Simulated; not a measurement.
Runs of the program on MgF2. It takes space group Amm2 (No. 38, orthorhombic). Conventional cell: a = 3.245 Å, b = 2.831 Å, c = 6.991 Å, α = 90.00°, β = 90.00°, γ = 90.00°. Mg (site symmetry mm2) has 7 F at 2.01 to 2.18 Å as nearest neighbours. F (site symmetry mm2) is surrounded by 3 Mg at 2.01 to 2.05 Å. F (site symmetry mm2) has 4 Mg at 2.18 Å and 2 F at 2.45 Å as nearest neighbours. The cell comes from a database or a generator and needn't be the stable form of this composition.

| level | gap on the mesh (eV) | pressure (GPa) | relaxed volume (Å³/atom) |
| --- | --- | --- | --- |
| PBE+D3(BJ) | 5.79 | 0.0 | (a) |
| PBE+D3(BJ)-ATM | 5.77 | 0.0 | 10.48 |
| PBE+D4 | (c) | 0.0 | 10.51 |
| PBE | (b) | 0.0 | 10.71 |

Alike in all rows: task relaxation of cell and atoms; potentials or basis built-in PAW; no spin polarisation; cell relaxed; k mesh 8 × 10 × 10; cutoff (eV) 420; smearing fermi-dirac 0.05 eV.

Q: Estimate the missing entries.

A: (a) 10.44; (b) 5.61; (c) 5.74.

Caveats: the plane-wave basis is chosen anew once the cell has moved, so the energies of steps on either side of that aren't comparable.

A k mesh can miss the band edges.

Timing: 4 timed runs behind this (inputs of 3 atoms) took 27 to 36 s of wall time each, on 2 threads of Intel Xeon Platinum 8259CL (Skylake/Cascade Lake). Of these: PBE cell relaxation, 27 s; PBE+D3(BJ) cell relaxation, 28 s; PBE+D4 cell relaxation, 36 s. This isn't a like-for-like benchmark. The hosts were shared, so the times are rough. The program was a development build.
